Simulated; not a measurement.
Wanted: the native input for a run.

* Task: single point
* Functional: PBE
* Potentials or basis: all-electron LAPW, scalar-relativistic
* Cutoff: 253 eV (chosen from the basis error)
* Basis error allowed: 0.001 eV/atom
* k mesh: 8 × 8 × 8
* Occupations: gaussian, width 0.02 eV
* Spin: no spin polarisation

The system is TiPd.

```
Pd Ti
1.0
     3.18000    0.00000    0.00000
     0.00000    3.18000    0.00000
     0.00000    0.00000    3.18000
Pd Ti
1 1
Direct
  0.00000 0.00000 0.00000
  0.50000 0.50000 0.50000
```

The input as run:

input.yaml

```yaml
crystal:
  lattice:
    - [3.18, 0.0, 0.0]
    - [0.0, 3.18, 0.0]
    - [0.0, 0.0, 3.18]
  atoms:
    - { symbol: Pd, position: [0.0, 0.0, 0.0] }
    - { symbol: Ti, position: [0.5, 0.5, 0.5] }
kpoints:
  mp_grid: { grid: [8, 8, 8] }
scf:
  occupations: { method: gaussian, width: 0.02 }
hamiltonian:
  xc: pbe
  pseudopotentials: { kind: all_electron, lapw: { basis_error: 0.001 } }
output:
  forces: true
  stress: true
  eigenvalues: true
```

Potentials or basis: all-electron LAPW, scalar-relativistic.

Launch:

```bash
$ dft run input.yaml --threads 1 --pin off --max-ram 3072MiB --backend cpu --events-out ev --progress --plain --runs-dir out
```

Results of the run:

```yaml
Pressure: -0.4 GPa
Band_gap_on_the_k_mesh: none (metal or under the smearing width)
```

It took 12 s on 1 thread of Arm Neoverse V1, on a shared host, peak memory 0.3 GiB.
